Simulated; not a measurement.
This BiTe3 structure is the end of a relaxation. It was relaxed at this level from a Materials Project cell.

Method: DFT PBE, scalar-relativistic, plane waves, PAW. Cutoff 420 eV, Γ-centred mesh, Gaussian smearing, no spin polarisation.

```cif
data_structure
_symmetry_space_group_name_H-M 'P 1'
_symmetry_Int_Tables_number 1
_cell_length_a 8.6626
_cell_length_b 8.6626
_cell_length_c 8.6626
_cell_angle_alpha 28.837
_cell_angle_beta 28.837
_cell_angle_gamma 28.837
_cell_volume 133.73
loop_
_atom_site_label
_atom_site_type_symbol
_atom_site_fract_x
_atom_site_fract_y
_atom_site_fract_z
_atom_site_occupancy
Bi1 Bi 0.39276 0.39276 0.39276 1
Te1 Te 0.22338 0.22338 0.22338 1
Te2 Te 0.97757 0.97757 0.97757 1
Te3 Te 0.80478 0.80478 0.80478 1
```

Energies over the elements count from the elements' standard structures at the same level, with no fitted energy shifts.

Problem. What space group does it have?

Solution. R3m (No. 160). Conventional cell: a = 4.314 Å, c = 24.890 Å. Bi is surrounded by 6 Te at 3.17–3.22 Å; Te on its first site has 6 Te at 3.27–3.31 Å; Te on its second site is surrounded by 3 Bi at 3.22 Å and 3 Te at 3.31 Å; around Te on its third site lie 3 Bi at 3.17 Å and 3 Te at 3.27 Å.

Problem. How far does it lie from the elements in energy?

Solution. +0.05 eV/atom. It can't be a ground state, since the elements alone are lower.

Problem. Is it a metal?

Solution. Yes, bands cross the Fermi level on the 12×12×12 mesh.

The last run used a 12×12×12 mesh for its 4-atom cell and Gaussian smearing of 0.10 eV. Spin–orbit coupling, which can matter for Bi and Te, is left out. An odd number of electrons in the primitive cell allows no gap without spin; a larger cell or a magnetic state could open one. The cell is a metal run without spin; a magnetic state may lie lower. The reference form of Te is held partly by dispersion forces, which this level lacks. Symmetry constrained the relaxation, so the result can be a saddle point.

Wall-clock times with 4 atoms in the input, where recorded: PBE single point, 8.3 s; PBE cell relaxation, 3.6 min. They ran on one thread of Intel Xeon Platinum 8488C (Sapphire Rapids). Launch command: `dft run input.yaml --threads 1 --pin off --max-ram 2560MiB --backend cpu --events-out ev --progress --plain --runs-dir out`. The times give a sense of scale, and aren't a controlled comparison. The hosts were shared, and the program was a development build.
